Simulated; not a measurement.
# NbRu3: relaxation of cell and atoms with PBE+D4

Crystal: NbRu3.

```
CELL_PARAMETERS angstrom
3.88511 0.00000 0.00000
0.00000 3.88511 0.00000
0.00000 0.00000 3.88511
ATOMIC_POSITIONS crystal
Ru 0.50000 0.00000 0.50000
Ru 0.50000 0.50000 0.00000
Ru 0.00000 0.50000 0.50000
Nb 0.00000 0.00000 0.00000
```

The cell comes from a database or a generator and needn't be the stable form of this composition.

- Program: an electronic-structure code
- Task: relaxation of cell and atoms
- Functional: PBE
- Dispersion: D4
- Potentials or basis: built-in PAW
- Cutoff: 420 eV (not typed: the program's choice for these potentials)
- k mesh: 7 × 7 × 7
- Occupations: fermi-dirac, width 0.05 eV
- Spin: no spin polarisation

```
Relaxed volume                         : 14.50 Å³/atom
Relaxed cell                           : a = 3.871 Å, b = 3.871 Å, c = 3.871 Å, α = 90.00°, β = 90.00°, γ = 90.00°
Space group after relaxing (to 0.05 Å) : Pm-3m (No. 221)
Energy gained by relaxing              : 1.5 meV/atom
Ionic steps                            : 4
Pressure after relaxing                : 0.0 GPa
Band gap on the k mesh                 : none (metal or under the smearing width)
```

The path:
```tsv
step	energy change (eV)	largest force (eV/Å)	volume (Å³)
1	0.0000	0.0000	58.64
2	-0.0064	0.0000	58.01
3	-0.0064	0.0000	58.00
4	-0.0062	0.0000	58.00
```

Final structure:
```yaml
crystal:
  lattice:
    - [3.87078, 0.00000, 0.00000]
    - [0.00000, 3.87078, 0.00000]
    - [0.00000, 0.00000, 3.87078]
  atoms:
    - { symbol: Ru, position: [0.50000, 0.00000, 0.50000] }
    - { symbol: Ru, position: [0.50000, 0.50000, 0.00000] }
    - { symbol: Ru, position: [0.00000, 0.50000, 0.50000] }
    - { symbol: Nb, position: [0.00000, 0.00000, 0.00000] }
```

Levels at points of the mesh, in eV from the Fermi level:
```tsv
k point	band 28	band 29	band 30	band 31	band 32	band 33	band 34	band 35
(0.00, 0.00, 0.00)	0.42	1.76	2.26	2.26	2.26	3.61	3.61	3.97
```

Run time: 7.9 s on 2 threads of Arm Neoverse V1, with other jobs on the host, peak memory 0.36 GiB.

Caveat: the plane-wave basis is chosen anew once the cell has moved, so the energies of steps on either side of that aren't comparable; pairwise dispersion overbinds metals, which lowers pressure and volume.
